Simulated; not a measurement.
## Mo: how the free axis answers a strain

Mo, Im-3m, a = 3.161 Å. The program: PBE, PAW, 420 eV, Γ-centred 16×16×16 mesh on 2 atoms, Gaussian smearing 0.10 eV; no spin polarisation. Series: uniaxial strain along c, with a, b and atoms relaxed; x is the strain in per cent. y is the change of a in per cent of 3.161 Å.

| x (%) | y (%) |
| --- | --- |
| -6.0 | ? |
| -4.0 | 1.12 |
| -2.0 | 0.54 |
| 0.0 | 0.00 |
| 2.0 | -0.48 |
| 4.0 | -0.97 |
| 6.0 | -1.48 |

Question: Fit y = c1 x + c2 x² to the other rows, say what c1 measures, and predict the missing y.

Answer: Least squares on the rows shown. y = −0.2633 x + 0.003389 x². So −c1 = 0.263 is Poisson's ratio for this pair of axes. With a term in x³ added, the coefficient of x becomes -0.2510, 5 % less, which shows how far this figure hangs on the form. At x = -6.0 the fit asked for gives 1.70 %. The run gave 1.76 %, so the fit is 0.06 % too low, 1.9 % of the span of the series, against an rms of 0.02 % on the fitted rows. The row lies outside the fitted range. With a term in x³ added, a fit to the same known rows predicts 1.82 %, which misses by about as much or more on the other side: the known rows don't fix the higher terms.

Cost: 7 runs of about 5.3 core-minutes in all, on Arm Neoverse V2 (shared hosts).